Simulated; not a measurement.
Input and command of a calculation (plane waves; scalar-relativistic PAW potentials unless the input names others):

```yaml
crystal:
  lattice:
    - [4.5908688254, 0.0, 0.0]
    - [0.0, 4.5908688254, 0.0]
    - [0.0, 0.0, 2.9392264225]
  atoms:
    - { symbol: Ti, position: [0.0, 0.0, 0.0] }
    - { symbol: Ti, position: [0.5, 0.5, 0.5] }
    - { symbol: O, position: [0.304410093, 0.304410093, 0.0] }
    - { symbol: O, position: [0.195589907, 0.804410093, 0.5] }
    - { symbol: O, position: [0.695589907, 0.695589907, 0.0] }
    - { symbol: O, position: [0.804410093, 0.195589907, 0.5] }
basis:
  ecutwfc: 420
kpoints:
  mp_grid: { grid: [6, 5, 11] }
hamiltonian:
  xc: pbesol
scf:
  occupations: { method: gaussian, width: 0.02 }
  max_iter: 50
output:
  forces: true
  eigenvalues: true
  stress: true
```

```bash
dft run input.yaml --threads 4 --pin off --max-ram 11264MiB --backend cpu --events-out ev --progress --plain --runs-dir out
```

Abridged log:
```
Warning: crystal.symmetry: narrowed to the stabiliser of the k-point mesh — unitary ops 16 → 8; excluded 8 operations that carry a point of the 6×5×11 mesh (shift [0, 0, 0]) off the mesh (the run samples exactly the mesh kpoints.mp_grid names, as under crystal.symmetry.detect: false, and its converged state has the mesh's symmetry, not the crystal's; ε∞, the Born charges and the force constants of a linear response (`dielectric:` by the response, `phonons.method: dfpt`) are averaged over those of the crystal's operations that the state keeps within a tolerance, where `mesh_tensors`, `unaverage ...
Basis set: ecut = 420 eV, 1185 PW (Γ), exchange–correlation on 64×64×40 points (8 copies of the dense FFT grid, shifted against one another)
Bands: 30, of which v1, the nominal top of the filled ones, is band 24 counted from 1 (23 counted from 0)
Symmetry: 8 space group operations
k-points: 72 of 330
SCF iter   1: F=—  HF=-7199.650231 eV  |F-HF|=—  |Δ(HF+E_count)|=         —  Δρ=1.96e-2  dr2=2.00e-1  ethr=1.77e-3  ⟨swp⟩=5.9  Hψ=8882  notcnv=0
SCF iter   2: F=—  HF=-7199.616121 eV  |F-HF|=—  |Δ(HF+E_count)|=   3.41e-2  Δρ=9.02e-3  dr2=4.54e-2  ethr=4.17e-4  ⟨swp⟩=2.0  Hψ=3866  notcnv=0  defer=108
SCF iter   3: F=—  HF=-7199.608087 eV  |F-HF|=—  |Δ(HF+E_count)|=   8.03e-3  Δρ=2.62e-3  dr2=3.44e-3  ethr=9.47e-5  ⟨swp⟩=2.0  Hψ=3235  notcnv=0  defer=36
automatic band count: iteration 3 solves 29 bands in place of 30: the levels show a gap, and the empty bands left out lie too high to hold charge; the band table lists the bands solved (type scf.n_extra_bands for more)
SCF iter   4: F=—  HF=-7199.607463 eV  |F-HF|=—  |Δ(HF+E_count)|=   6.23e-4  Δρ=6.55e-4  dr2=1.92e-4  ethr=7.17e-6  ⟨swp⟩=2.0  Hψ=3950  notcnv=0  defer=36
SCF iter   5: F=—  HF=-7199.607505 eV  |F-HF|=—  |Δ(HF+E_count)|=   4.19e-5  Δρ=1.12e-4  dr2=8.73e-6  ethr=4.00e-7  ⟨swp⟩=2.6  Hψ=3262  notcnv=0  defer=36
SCF iter   6: F=—  HF=-7199.607363 eV  |F-HF|=—  |Δ(HF+E_count)|=   1.42e-4  Δρ=4.37e-5  dr2=9.78e-7  ethr=1.82e-8  ⟨swp⟩=2.0  Hψ=3723  notcnv=0  defer=36
SCF iter   7: F=-7199.607364 eV  HF=-7199.607364 eV  |F-HF|=1.61e-8  |Δ(HF+E_count)|=   1.77e-7  Δρ=6.47e-6  dr2=3.13e-8  ethr=2.08e-10  ⟨swp⟩=4.5  Hψ=8860  notcnv=0
SCF 1 converged in 7 iterations: F = -7199.607364 eV  dr2 = 3.13e-8
SCF converged after 7 iterations
Free energy (F): -7199.607364 eV
Harris-Foulkes:  -7199.607364 eV  (|F-HF|=1.61e-8)
Internal energy: -7199.607364 eV  (E = F + TS)
E sigma→0 (E₀):  -7199.607364 eV
Fermi energy:    10.054029 eV
--- Forces (eV/Å), atoms counted from 1 ---
  atom   1  Ti     0.00000000     0.00000000     0.00000000
  atom   2  Ti     0.00000000     0.00000000     0.00000000
  atom   3  O      0.00246495     0.00248223     0.00000000
  atom   4  O     -0.00246495     0.00248223     0.00000000
  atom   5  O     -0.00246495    -0.00248223     0.00000000
  atom   6  O      0.00246495    -0.00248223     0.00000000
--- Stress (GPa, compression-positive) ---
        0.015941       0.000000       0.000000
        0.000000       0.015851       0.000000
        0.000000       0.000000      -0.024510
  P = ⅓ Tr σ = 0.0024 GPa (0.024 kbar)
```

One setting here is unusual or wrong in general: a mesh that breaks the symmetry (kpoints.mp_grid.grid: [6, 6, 10] → [6, 5, 11]). For this cell it did little harm to the result: the run converged in 7 SCF iterations with an energy at zero smearing 0.01 meV/atom below the reference's, pressure 0.00 GPa, largest force 0.003 eV/Å, gap on the mesh 1.87 eV. The program drops the symmetry operations that the mesh breaks, which leaves more k-points to solve, 72 here. A reference run on usual settings, whose relaxation ended at this geometry, converged, and the end of its own relaxation has pressure 0.00 GPa, largest force 0.004 eV/Å, gap on the mesh 1.87 eV.

It took 1.7 s on 4 threads of Arm Neoverse V2 (shared host), peak memory 0.41 GiB.